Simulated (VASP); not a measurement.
# ScAl (Pm-3m) in VASP: notebook

One crystal, ScAl, is run at these levels: vdW-DF-cx, rev-vdW-DF2, PBEsol; tasks: relaxation of cell and atoms, single point.

Program: VASP 6.6.1. These are calculated values, not measurements. Logs are shortened: lines on timing, memory, paths and dates and some standing lists are left out, and cuts for length are marked.

**1. Starting point**

The structure is cubic, space group Pm-3m (No. 221). The conventional cell has a = 3.370 Å, b = 3.370 Å, c = 3.370 Å, α = 90.00°, β = 90.00°, γ = 90.00°. Sc (site symmetry m-3m) has 8 Al at 2.92 Å as nearest neighbours. Al (site symmetry m-3m) is surrounded by 8 Sc at 2.92 Å.

The cell comes from a database or a generator and needn't be the stable form of this composition.

**2. Relaxation of cell and atoms, vdW-DF-cx**

Input file INCAR:

```
SYSTEM = ScAl
PREC = Accurate
ENCUT = 600
EDIFF = 1E-7
ISMEAR = -1
SIGMA = 0.05
LREAL = .FALSE.
LASPH = .TRUE.
NELM = 60
ALGO = Normal
ISIF = 3
LWAVE = .FALSE.
LCHARG = .FALSE.
GGA = CX
LUSE_VDW = .TRUE.
AGGAC = 0.0
IBRION = 2
NSW = 60
EDIFFG = -0.02
```

Input file KPOINTS:

```
regular mesh
0
G
  8 8 8
  0 0 0
```

Input file POSCAR:

```
ScAl
1.0
    3.3703489700      0.0000000000      0.0000000000
    0.0000000000      3.3703489700      0.0000000000
    0.0000000000      0.0000000000      3.3703489700
Sc Al
1 1
Direct
    0.5000000000      0.5000000000      0.5000000000
    0.0000000000      0.0000000000      0.0000000000
```

Potentials or basis: VASP PAW PBE potentials, release 64 (Sc_sv, Al).

Run with:

```
cat potpaw_PBE.64/Sc_sv/POTCAR potpaw_PBE.64/Al/POTCAR > POTCAR
mpirun -np 1 vasp_std > vasp.out
```

OUTCAR:

```text
SYSTEM = ScAl
   PREC = Accurate
   ENCUT = 600
   EDIFF = 1E-7
   ISMEAR = -1
   LREAL = .FALSE.
   LASPH = .TRUE.
   NELM = 60
   ISIF = 3
   GGA = CX
   IBRION = 2
   NSW = 60
   EDIFFG = -0.02

 ion  position               nearest neighbor table
   1  0.500  0.500  0.500-   2 2.92   2 2.92   2 2.92   2 2.92   2 2.92   2 2.92   2 2.92   2 2.92

   2  0.000  0.000  0.000-   1 2.92   1 2.92   1 2.92   1 2.92   1 2.92   1 2.92   1 2.92   1 2.92

  LATTYP: Found a simple cubic cell.
 ALAT       =     3.3703489700

  Lattice vectors:

 A1 = (   3.3703489700,   0.0000000000,   0.0000000000)
 A2 = (   0.0000000000,   3.3703489700,   0.0000000000)
 A3 = (   0.0000000000,   0.0000000000,   3.3703489700)

Analysis of symmetry for initial positions (statically):
=====================================================================
 Subroutine PRICEL returns:
 Original cell was already a primitive cell.

 Routine SETGRP: Setting up the symmetry group for a
 simple cubic supercell.

 Subroutine GETGRP returns: Found 48 space group operations
 (whereof 48 operations were pure point group operations)
 out of a pool of 48 trial point group operations.

The static configuration has the point symmetry O_h .

Analysis of symmetry for dynamics (positions and initial velocities):
=====================================================================
 Subroutine PRICEL returns:
 Original cell was already a primitive cell.

 Routine SETGRP: Setting up the symmetry group for a
 simple cubic supercell.

 Subroutine GETGRP returns: Found 48 space group operations
 (whereof 48 operations were pure point group operations)
 out of a pool of 48 trial point group operations.

The dynamic configuration has the point symmetry O_h .

 Subroutine INISYM returns: Found 48 space group operations
 (whereof 48 operations are pure point group operations),
 and found     1 'primitive' translations

----------------------------------------------------------------------------------------

                                     Primitive cell

  volume of cell :      38.2846

  direct lattice vectors                    reciprocal lattice vectors
     3.370348970  0.000000000  0.000000000     0.296705181  0.000000000  0.000000000
     0.000000000  3.370348970  0.000000000     0.000000000  0.296705181  0.000000000
     0.000000000  0.000000000  3.370348970     0.000000000  0.000000000  0.296705181

  length of vectors
[... 101 lines left out ...]
     AMIX     =   0.40;   BMIX     =  1.00
     AMIX_MAG =   1.60;   BMIX_MAG =  1.00
  volume/ion in A,a.u.               =      19.14       129.18
  Fermi-wavevector in a.u.,A,eV,Ry     =   1.170692  2.212287 18.647052  1.370520
  Thomas-Fermi vector in A             =   2.307147
   LORBIT       =      0    0 simple, 1 ext, 2 COOP (PROOUT), +10 PAW based schemes
   GGA     = CX    functional components
   LHFCALC =     F    Hartree Fock is set to
   AEXX    =    0.0000 exact exchange contribution
   IVDW_NL    =     1    kernel type
   BPARAM     = 6.3000
   IVDW    =     0    specifies the selected vdW correction
   LEPSILON=     F    determine dielectric tensor
   LRPA    =     F    only Hartree local field effects (RPA)
 conjugate gradient relaxation of ions
 non-spin polarized calculation
  energy-cutoff  :      600.00
  volume of cell :       38.28
 maximum number of plane-waves:      1328
 NGX is ok and might be reduce to    28
   NGX = 13   NGY = 13   NGZ = 13

--------------------------------------- Ionic step        1  -------------------------------------------

 number of electron      14.0000002 magnetization

 Free energy of the ion-electron system (eV)
  ---------------------------------------------------
  ext. energy  EPLUGINS =         0.00000000
  ---------------------------------------------------
  free energy    TOTEN  =        -7.30618577 eV

  energy without entropy =       -7.29706035  energy(sigma->0) =       -7.30162306

------------------------ aborting loop because EDIFF is reached ----------------------------------------

  FORCE on cell =-STRESS in cart. coord.  units (eV):
  Direction    XX          YY          ZZ          XY          YZ          ZX
  --------------------------------------------------------------------------------------
  -------------------------------------------------------------------------------------
  Total       -0.2563114     -0.2563114     -0.2563114     -0.0000000     -0.0000000      0.0000000
  in kB      -10.7263993    -10.7263993    -10.7263993     -0.0000000     -0.0000000      0.0000000
  external PRESSURE =     -10.7263993 kB  Pullay stress =       0.0000000 kB
[... 63 lines left out ...]
--------------------------------------- Ionic step        3  -------------------------------------------

 number of electron      14.0000002 magnetization

 Free energy of the ion-electron system (eV)
  ---------------------------------------------------
  ext. energy  EPLUGINS =         0.00000000
  ---------------------------------------------------
  free energy    TOTEN  =        -7.30796277 eV

  energy without entropy =       -7.29910868  energy(sigma->0) =       -7.30353573

 E-fermi :   6.1118     XC(G=0): -10.4240

 val. band max:        6.0982860489   @ k =   0.5000   0.1250   0.1250
 cond. band min:       6.1450965538   @ k =   0.5000   0.3750   0.1250
 fundamental gap:      0.0468105050
 Fermi energy:         6.1117963237

 k-point     1 :       0.0000    0.0000    0.0000
  band No.  band energies     occupation
      1     -43.1121      2.00000
      2     -21.8108      2.00000
      3     -21.8108      2.00000
      4     -21.8108      2.00000
      5      -2.3919      2.00000
      6       5.4140      2.00000
      7       5.4140      2.00000
      8       8.8502      0.00000
      9       8.8502      0.00000
     10       8.8502      0.00000
     11       9.9091      0.00000
[... 309 lines left out ...]
 k-point    24 :       0.5000    0.3750    0.1250
  band No.  band energies     occupation
      1     -43.0809      2.00000
      2     -21.9721      2.00000
      3     -21.9425      2.00000
      4     -21.8049      2.00000
      5       1.3495      2.00000
      6       3.5096      2.00000
      7       4.4977      2.00000
      8       6.1451      0.67878
      9       7.6721      0.00000
     10       7.8027      0.00000
     11       9.8801      0.00000

 [... further k-points ...]

------------------------ aborting loop because EDIFF is reached ----------------------------------------

  FORCE on cell =-STRESS in cart. coord.  units (eV):
  Direction    XX          YY          ZZ          XY          YZ          ZX
  --------------------------------------------------------------------------------------
  -------------------------------------------------------------------------------------
  Total        0.0006735      0.0006735      0.0006735     -0.0000000     -0.0000000      0.0000000
  in kB        0.0285776      0.0285776      0.0285776     -0.0000000     -0.0000000      0.0000000
  external PRESSURE =       0.0285776 kB  Pullay stress =       0.0000000 kB
[... 21 lines left out ...]
  energy  without entropy=       -7.2991086836  energy(sigma->0) =       -7.30353573

Total vdW correction in eV:      2.3288676

 reached required accuracy - stopping structural energy minimisation
```

CONTCAR:

```text
ScAl
   1.00000000000000
     3.3549201919520919    0.0000000000000000    0.0000000000000000
    -0.0000000000000000    3.3549201919520919   -0.0000000000000000
    -0.0000000000000000   -0.0000000000000000    3.3549201919520919
  Sc              Al
     1     1
Direct
     0.5000000000000000    0.5000000000000000    0.5000000000000000
     0.0000000000000000    0.0000000000000000    0.0000000000000000

  0.00000000E+00  0.00000000E+00  0.00000000E+00
  0.00000000E+00  0.00000000E+00  0.00000000E+00
```

Run time: 75 s. Hardware: 1 thread of Intel Xeon Platinum 8488C (Sapphire Rapids), shared host; peak memory 0.33 GiB.

What came out:

```yaml
Free_energy: -7.3080 eV
Relaxed_volume: 18.88 Å³/atom
Relaxed_cell: a = 3.355 Å, b = 3.355 Å, c = 3.355 Å, α = 90.00°, β = 90.00°, γ = 90.00°
Space_group_after_relaxing_to_0.05_Å: Pm-3m (No. 221)
Energy_gained_by_relaxing: 0.9 meV/atom
Ionic_steps: 3
Pressure_after_relaxing: 0.0 GPa
Band_gap_on_the_k_mesh: none (metal or under the smearing width)
```

The path:
| step | energy change (eV) | largest force (eV/Å) | pressure (GPa) | volume (Å³) |
| --- | --- | --- | --- | --- |
| 1 | 0.0000 | 0.0000 | -1.07 | 38.28 |
| 2 | -0.0016 | 0.0000 | 0.40 | 37.58 |
| 3 | -0.0018 | 0.0000 | 0.00 | 37.76 |

Final structure:
```
Sc Al
1.0
     3.35492    0.00000    0.00000
     0.00000    3.35492    0.00000
     0.00000    0.00000    3.35492
Sc Al
1 1
Direct
  0.50000 0.50000 0.50000
  0.00000 0.00000 0.00000
```

Levels at points of the mesh, in eV from the Fermi level:
```csv
k point,band 5,band 6,band 7,band 8,band 9,band 10
"(0.00, 0.00, 0.00)",-8.50,-0.70,-0.70,2.74,2.74,2.74
"(0.50, 0.00, 0.00)",-5.68,-4.58,0.26,0.79,0.79,2.97
"(0.50, 0.50, 0.00)",-4.73,-1.86,-1.86,-0.83,1.54,1.54
"(0.50, 0.50, 0.50)",-2.59,-2.59,-2.59,-0.36,2.96,2.96
```

Caveat: the PAW data sets were made with another functional, which shifts forces and pressure a little.

(Continued in part 2 of 2.)
